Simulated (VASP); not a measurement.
# NiO2 (C2/m) in VASP: notebook, part 2 of 2

VASP 6.6.1. Earlier steps stand in the parts before.

**3. Single point, PBE, collinear spin, ferromagnetic start**

The input, INCAR:

```
SYSTEM = NiO2
PREC     = Accurate       ! precision mode
ENCUT    = 460            ! plane-wave cutoff, eV
EDIFF    = 1E-6           ! SCF threshold, eV
ISMEAR   = 0              ! smearing method
SIGMA    = 0.1            ! smearing width, eV
LREAL    = .False.        ! projectors in reciprocal space
LASPH    = .True.         ! aspherical terms in the spheres
NELM     = 100            ! most SCF steps
ALGO     = Normal         ! electronic algorithm
ISIF     = 2              ! what is computed and relaxed
LWAVE    = .False.        ! write WAVECAR
LCHARG   = .False.        ! write CHGCAR
ISPIN    = 2              ! spin polarisation
MAGMOM   = 1 0 0          ! initial moments
LORBIT   = 11             ! projections on sites
LMAXMIX  = 4              ! l up to which the mixer works
GGA      = PE             ! functional
ADDGRID  = .False.
```

The input, KPOINTS:

```
regular mesh
0
Gamma
  7 7 4
  0 0 0
```

The input, POSCAR:

```
NiO2
1.0
    2.4377000000     -1.4070500000      0.0000000000
    2.4377000000      1.4070500000      0.0000000000
   -1.6073222799      0.0000000000      4.5253057372
Ni O
1 2
Direct
    0.0000000000      0.0000000000      0.0000000000
    0.2620000000      0.2620000000      0.7690000000
    0.7380000000      0.7380000000      0.2310000000
```

Potentials or basis: VASP PAW PBE potentials, release 64 (Ni, O).

Command:

```console
$ cat potpaw_PBE.64/Ni/POTCAR potpaw_PBE.64/O/POTCAR > POTCAR
$ mpirun -np 1 vasp_std > vasp.out
```

OUTCAR:

```text
SYSTEM = NiO2
   PREC = Accurate
   ENCUT = 460
   EDIFF = 1E-6
   ISMEAR = 0
   LREAL = .False.
   LASPH = .True.
   NELM = 100
   ISIF = 2
   ISPIN = 2
   LORBIT = 11
   GGA = PE

 Found     60 irreducible k-points:

 Following reciprocal coordinates:
            Coordinates               Weight
  0.000000  0.000000  0.000000      1.000000
  0.142857 -0.000000 -0.000000      4.000000
  0.285714  0.000000 -0.000000      4.000000
  0.428571  0.000000 -0.000000      4.000000
  0.142857  0.142857 -0.000000      2.000000
  0.285714  0.142857 -0.000000      4.000000
   k-points           NKPTS =     60   k-points in BZ     NKDIM =     60   number of bands    NBANDS=     16
   number of dos      NEDOS =    301   number of ions     NIONS =      3
   total plane-waves  NPLWV =  14400
   dimension x,y,z NGX =    20 NGY =   20 NGZ =   36
   dimension x,y,z NGXF=    40 NGYF=   40 NGZF=   72
   ions per type =               1   2
   NGX,Y,Z   is equivalent  to a cutoff of  11.81, 11.81, 12.46 a.u.
   NGXF,Y,Z  is equivalent  to a cutoff of  23.63, 23.63, 24.93 a.u.
 SYSTEM =  NiO2
[... 301 lines left out ...]
 [... further k-points ...]

------------------------ aborting loop because EDIFF is reached ----------------------------------------

  FORCE on cell =-STRESS in cart. coord.  units (eV):
  Direction    XX          YY          ZZ          XY          YZ          ZX
  --------------------------------------------------------------------------------------
  -------------------------------------------------------------------------------------
  Total       -1.6826152     -1.4057681     -2.9756293      0.0000000      0.0000000      0.4447204
  in kB      -86.8415747    -72.5531992   -153.5754170      0.0000000      0.0000000     22.9524985
  external PRESSURE =    -104.3233969 kB  Pullay stress =       0.0000000 kB

 VOLUME and BASIS-vectors are now :
 -----------------------------------------------------------------------------
  energy-cutoff  :      460.00
  volume of cell :       31.04
      direct lattice vectors                 reciprocal lattice vectors
     2.437700000 -1.407050000  0.000000000     0.205111375 -0.355353399  0.072852555
     2.437700000  1.407050000  0.000000000     0.205111375  0.355353399  0.072852555
    -1.607322280  0.000000000  4.525305737     0.000000000  0.000000000  0.220979544

 POSITION                                       TOTAL-FORCE (eV/Angst)
 -----------------------------------------------------------------------------------
      0.00000      0.00000      0.00000        -0.000000      0.000000      0.000000
      0.04132      0.00000      3.47996        -0.218625     -0.000000      1.677136
      3.22675      0.00000      1.04535         0.218625     -0.000000     -1.677136
 -----------------------------------------------------------------------------------
    total drift:                                0.000000     -0.000000     -0.000000

  FREE ENERGIE OF THE ION-ELECTRON SYSTEM (eV)
  ---------------------------------------------------
  free  energy   TOTEN  =       -17.2721691726 eV

  energy  without entropy=      -17.2721691704  energy(sigma->0) =      -17.27216917

 total charge

# of ion       s       p       d       tot
------------------------------------------
    1        0.459   0.685   8.146   9.290
    2        1.605   3.271   0.000   4.876
    3        1.605   3.271   0.000   4.876
--------------------------------------------------
tot          3.669   7.226   8.146  19.041

 magnetization (x)

# of ion       s       p       d       tot
------------------------------------------
    1       -0.000  -0.000   0.000   0.000
    2        0.000   0.000   0.000   0.000
    3        0.000   0.000   0.000   0.000
--------------------------------------------------
tot         -0.000  -0.000   0.000   0.000
```

stdout:

```text
POSCAR found type information on POSCAR NiO
 POSCAR found :  2 types and       3 ions
 scaLAPACK will be used
 LDA part: xc-table for (Slater+PW92), standard interpolation
 POSCAR, INCAR and KPOINTS ok, starting setup
 FFT: planning ... GRIDC
 FFT: planning ... GRID_SOFT
 FFT: planning ... GRID
 WAVECAR not read
 entering main loop
```

These settings aren't checked as converged: the numbers below hold their error.

What came out:

```yaml
Free_energy: -17.2722 eV
Pressure: -10.4 GPa
Largest_force: 1.691 eV/Å
Band_gap_on_the_k_mesh: 0.73 eV, indirect (least direct gap 0.91 eV)
Net_moment: 0.00 μB per cell
Valence_electrons_inside_the_program's_atomic_spheres: Ni 9.29; O 4.88
```

Caveat: the cutoff is under 1.25 times the usual one of these potentials, so pressure, stress and relaxed cells hold a basis-set (Pulay) error; an odd mesh through Γ misses points on the zone boundary, where band edges often lie; forces of over 1 eV/Å show positions far from the minimum, so gaps and moduli don't describe the material at rest.

**4. Single point, PBE, collinear spin, ferromagnetic start**

Edit INCAR of step 3 so:

```diff
@@ -5,3 +5,3 @@
 ISMEAR   = 0              ! smearing method
-SIGMA    = 0.1            ! smearing width, eV
+SIGMA    = 0.01           ! smearing width, eV
 LREAL    = .False.        ! projectors in reciprocal space
```

KPOINTS is that of step 3.

POSCAR is that of step 3.

Command:

```console
$ cat potpaw_PBE.64/Ni/POTCAR potpaw_PBE.64/O/POTCAR > POTCAR
$ mpirun -np 1 vasp_std > vasp.out
```

The run converged, but some of its settings lie outside the range that counts as converged, so its numbers aren't taken as properties of the crystal.

Results:

```
Free energy                                           : -17.2722 eV
Pressure                                              : -10.5 GPa
Largest force                                         : 1.691 eV/Å
Band gap on the k mesh                                : 0.73 eV, indirect (least direct gap 0.91 eV)
Net moment                                            : 0.00 μB per cell
Valence electrons inside the program's atomic spheres : Ni 9.29; O 4.88
```

Caveat: the cutoff is under 1.25 times the usual one of these potentials, so pressure, stress and relaxed cells hold a basis-set (Pulay) error; an odd mesh through Γ misses points on the zone boundary, where band edges often lie; forces of over 1 eV/Å show positions far from the minimum, so gaps and moduli don't describe the material at rest.

**5. Single point, PBE, collinear spin, ferromagnetic start**

Edit INCAR of step 4 so:

```diff
@@ -1,3 +1,3 @@
 SYSTEM = NiO2
-PREC     = Accurate       ! precision mode
+PREC     = Low            ! precision mode
 ENCUT    = 460            ! plane-wave cutoff, eV
@@ -5,3 +5,3 @@
 ISMEAR   = 0              ! smearing method
-SIGMA    = 0.01           ! smearing width, eV
+SIGMA    = 0.05           ! smearing width, eV
 LREAL    = .False.        ! projectors in reciprocal space
```

KPOINTS is that of step 4.

POSCAR is that of step 4.

Command:

```console
$ cat potpaw_PBE.64/Ni/POTCAR potpaw_PBE.64/O/POTCAR > POTCAR
$ mpirun -np 1 vasp_std > vasp.out
```

These settings aren't checked as converged: the numbers below hold their error.

What came out:

```
Free energy                                           : -17.2793 eV
Pressure                                              : -10.3 GPa
Largest force                                         : 1.698 eV/Å
Band gap on the k mesh                                : 0.73 eV, indirect (least direct gap 0.91 eV)
Net moment                                            : 0.00 μB per cell
Valence electrons inside the program's atomic spheres : Ni 9.29; O 4.88
```

Caveat: the cutoff is under 1.25 times the usual one of these potentials, so pressure, stress and relaxed cells hold a basis-set (Pulay) error; an odd mesh through Γ misses points on the zone boundary, where band edges often lie; forces of over 1 eV/Å show positions far from the minimum, so gaps and moduli don't describe the material at rest.

**6. Single point, PBE, collinear spin, ferromagnetic start**

Edit INCAR of step 5 so:

```diff
@@ -1,3 +1,3 @@
 SYSTEM = NiO2
-PREC     = Low            ! precision mode
+PREC     = Normal         ! precision mode
 ENCUT    = 460            ! plane-wave cutoff, eV
```

KPOINTS is that of step 5.

POSCAR is that of step 5.

Potentials or basis: VASP PAW PBE potentials, release 64 (Ni, O).

Command:

```console
$ cat potpaw_PBE.64/Ni/POTCAR potpaw_PBE.64/O/POTCAR > POTCAR
$ mpirun -np 1 vasp_std > vasp.out
```

Hardware: 1 thread of Intel Xeon 6975P-C (Granite Rapids), shared host.

The run converged, but some of its settings lie outside the range that counts as converged, so its numbers aren't taken as properties of the crystal.

Results:

```
Free energy                                           : -17.2723 eV
Pressure                                              : -10.4 GPa
Largest force                                         : 1.691 eV/Å
Band gap on the k mesh                                : 0.73 eV, indirect (least direct gap 0.91 eV)
Net moment                                            : 0.00 μB per cell
Valence electrons inside the program's atomic spheres : Ni 9.29; O 4.88
```

Caveat: the cutoff is under 1.25 times the usual one of these potentials, so pressure, stress and relaxed cells hold a basis-set (Pulay) error; an odd mesh through Γ misses points on the zone boundary, where band edges often lie; forces of over 1 eV/Å show positions far from the minimum, so gaps and moduli don't describe the material at rest.
